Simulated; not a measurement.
**Perturbing Th₃Sb₄**

Base: a COD entry, its atoms then relaxed with r2SCAN in this cell.

```
Th Sb
1.0
    -4.68600    4.68600    4.68600
     4.68600   -4.68600    4.68600
     4.68600    4.68600   -4.68600
Th Sb
6 8
Direct
  0.25000 0.62500 0.37500
  0.37500 0.25000 0.62500
  0.75000 0.87500 0.12500
  0.12500 0.75000 0.87500
  0.62500 0.37500 0.25000
  0.87500 0.12500 0.75000
  0.15886 0.15886 0.15886
  0.84114 0.50000 0.00000
  0.50000 0.00000 0.34114
  0.00000 0.84114 0.50000
  0.34114 0.50000 0.00000
  0.65886 0.65886 0.65886
  0.00000 0.34114 0.50000
  0.50000 0.00000 0.84114
```

Sites (sets of like atoms) are named by element and the number of their first atom in this list.

The numbers come from a DFT calculation (r2SCAN, plane waves and PAW, scalar-relativistic, 500 eV cutoff, Γ-centred 4×4×4 k-points, Fermi–Dirac smearing 0.02 eV).

Problem. Variant: x and y stretched by 4 %, ions at fixed fractional positions. What happens to the gradients (10²¹ V/m²)?

Solution. 

```tsv
site	atoms	V_zz base	η base	V_zz variant	η variant
Th1	1, 2, 3, 4	1.81	0.00	-8.99	0.41
Th5	5, 6	1.81	0.00	-6.21	0.00
Sb	7, 8, 9, 10, 11, …	-3.15	0.00	-4.31	0.55
```

The largest change of V_zz along a kept axis is on Th5, from 1.81 to -6.21. In per cent, |V_zz| changes by +37 on Sb (all sites that start above 0.5, bar those whose gradient vanishes or changes sign or whose main axis turns by over 40°). Where |V_zz| stays above 0.1 and the axes keep their order, η moves most on Sb, from 0.00 to 0.55. V_zz changes sign on Th5 (same axis). On Th1 the largest principal value lies along another axis in the second run, so the two V_zz can't be compared directly. The number of symmetry-distinct sites goes from 2 to 3.

Spin–orbit coupling is left out, which shifts gradients on Th by tens of per cent. With these PAW files V_zz is typically within 2 to 3 % of all-electron values, but misses above 10 % occur on Sb. With a gap of 0.2 eV on this mesh, the gradients can still move by some per cent as the k-mesh gets denser.

Cost: of two timed runs behind this (inputs of 14 atoms), the shorter took 3.6 min of wall time and the longer 4.4 min, on one thread of Arm Neoverse V2. Launch command: `dft run input.yaml --threads 1 --pin off --max-ram 3072MiB --backend cpu --events-out ev --progress --plain --runs-dir out`. The hosts were shared with other jobs. The program was a development build.
